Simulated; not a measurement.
A run of the program:

File input.yaml:

```yaml
crystal:
  lattice:
    - [0.0, 3.245, 3.245]
    - [3.245, 0.0, 3.245]
    - [3.245, 3.245, 0.0]
  atoms:
    - { symbol: La, position: [0.0, 0.0, 0.0] }
    - { symbol: Sb, position: [0.5, 0.5, 0.5] }
kpoints:
  mp_grid: { grid: [7, 7, 7] }
scf:
  occupations: { method: fermi_dirac, width: 0.05 }
hamiltonian:
  xc: pbesol
  pseudopotentials: { kind: all_electron, datasets: crystal }
output:
  forces: true
  stress: true
  eigenvalues: true
  dos: { projected: false, de: 0.1, e_range: [-20, 10] }
  elf: true
  volumetric_format: npy
```

Potentials or basis: all-electron PAW datasets made for the crystal.

Command:

```sh
$ dft run input.yaml --threads 2 --pin off --max-ram 6144MiB --backend cpu --events-out ev --progress --plain --runs-dir out
```

Hardware: 2 threads of Arm Neoverse V2, on a shared host.

Q: How long does it take, and how much memory?

A: Run time: 3 s on 2 threads of Arm Neoverse V2, with other jobs on the host, peak memory 0.43 GiB. Counts: scf iterations 8, plane waves 645, k points 20, bands 17.
